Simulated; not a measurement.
CrAgS2:

```
CELL_PARAMETERS angstrom
1.74870 1.00961 6.82700
-1.74870 1.00961 6.82700
0.00000 -2.01922 6.82700
ATOMIC_POSITIONS crystal
Ag 0.84400 0.84400 0.84400
Cr 0.00000 0.00000 0.00000
S 0.26590 0.26590 0.26590
S 0.72870 0.72870 0.72870
```

```yaml
Program: an electronic-structure code
Task: relaxation of cell and atoms
Functional: BLYP
Dispersion: D3(BJ)
Potentials_or_basis: built-in PAW
Cutoff: "420 eV (not typed: the program's choice for these potentials)"
k_mesh: 9 × 9 × 9
Occupations: fermi-dirac, width 0.05 eV
Spin: collinear spin, ferromagnetic start
Starting_moments: "[0.0, 3.0, 0.0, 0.0] μB"
```

At the start: volume 18.08 Å³/atom.

Question: How do energy, volume and symmetry change on relaxing?

Answer: It ends after 5 steps and the volume is 17.93 Å³/atom (-0.8 %); space group R3m (No. 160, to 0.05 Å); moment 3.00 μB per cell.

Step by step:
| step | energy change (eV) | largest force (eV/Å) | volume (Å³) |
| --- | --- | --- | --- |
| 1 | 0.0000 | 0.4946 | 72.32 |
| 2 | -0.0117 | 0.0999 | 71.89 |
| 3 | -0.0130 | 0.0153 | 71.67 |
| 4 | -0.0130 | 0.0032 | 71.72 |
| 5 | -0.0128 | 0.0032 | 71.72 |

Final structure:
```
Ag Cr S
1.0
     1.74245    1.00601    6.81913
    -1.74245    1.00601    6.81913
     0.00000   -2.01201    6.81913
Ag Cr S
1 1 2
Direct
  0.84490 0.84490 0.84490
  0.99957 0.99957 0.99957
  0.26663 0.26663 0.26663
  0.72751 0.72751 0.72751
```

Caveat: the plane-wave basis is chosen anew once the cell has moved, so the energies of steps on either side of that aren't comparable; a cell with one magnetic atom can't hold antiferromagnetic order, which such compounds often take; the PAW data sets come from PBE, with cores solved anew for the run's functional, which leaves a small shift of forces and pressure.

Run time: the BLYP+D3(BJ) cell relaxation behind this (4 atoms in its input) took 34 s on 2 threads of AMD EPYC 9R45 (Zen 5), with a peak memory of 0.71 GiB. Launch command: `dft run input.yaml --threads 2 --pin off --max-ram 5632MiB --backend cpu --events-out ev --progress --plain --runs-dir out`. The host was shared, and the program was a development build.
